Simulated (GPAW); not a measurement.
The system is GeAs.

```
As Ge
1.0
    -1.84137    1.84137    2.98810
     1.84137   -1.84137    2.98810
     1.84137    1.84137   -2.98810
As Ge
1 1
Direct
  0.41595 0.41595 0.00000
  0.99805 0.99805 0.00000
```

Measurements of this composition are mostly on another form, of space group No. 12.

The cell isn't the ideal one: volume scaled by 0.96.

* Program: GPAW 26.7.0
* Task: relaxation of cell and atoms
* Functional: LDA
* Potentials or basis: the program's PAW data sets (release 1.2.1) made for this functional
* Cutoff: 600 eV
* Basis: pw
* k mesh: 10 × 10 × 10
* Occupations: improved-tetrahedron-method
* Spin: no spin polarisation

At the start: pressure -2.5 GPa; volume 20.26 Å³/atom.

Question: Where does the relaxation end?

Answer: Over 20 steps the energy falls by 6.4 meV/atom and the volume is 19.52 Å³/atom (-3.7 %); space group I4mm (No. 107, to 0.05 Å).

Step by step:
```tsv
step	energy change (eV)	largest force (eV/Å)	pressure (GPa)	volume (Å³)
1	0.0000	0.0270	-2.50	40.53
2	-0.0027	0.0360	-2.16	40.33
3	-0.0066	0.0514	-1.50	39.98
4	-0.0097	0.0681	-0.60	39.52
5	-0.0104	0.0770	0.39	39.03
6	-0.0105	0.0750	0.37	39.04
7	-0.0106	0.0711	0.33	39.05
8	-0.0108	0.0654	0.27	39.07
9	-0.0111	0.0583	0.19	39.10
10	-0.0113	0.0501	0.11	39.12
11	-0.0116	0.0414	0.02	39.15
12	-0.0118	0.0327	-0.07	39.17
13	-0.0120	0.0236	-0.16	39.20
14	-0.0122	0.0151	-0.23	39.21
15	-0.0124	0.0080	-0.28	39.20
16	-0.0126	0.0029	-0.28	39.18
17	-0.0127	0.0001	-0.22	39.13
18	-0.0128	0.0019	-0.10	39.05
19	-0.0128	0.0020	-0.10	39.05
20	-0.0128	0.0022	-0.09	39.04
```

Final structure:
```yaml
crystal:
  lattice:
    - [-1.82764, 1.82764, 2.92227]
    - [1.82764, -1.82764, 2.92227]
    - [1.82764, 1.82764, -2.92227]
  atoms:
    - { symbol: As, position: [0.41904, 0.41904, 0.00000] }
    - { symbol: Ge, position: [0.99496, 0.99496, 0.00000] }
```

Caveat: the real-space grid changes only in steps as the cell moves.

Run time: the LDA cell relaxation behind this (2 atoms in its input) took 9.7 min of wall time on one thread of AMD EPYC 7R43 (Zen 3). The host was shared with other jobs, which can slow a run.
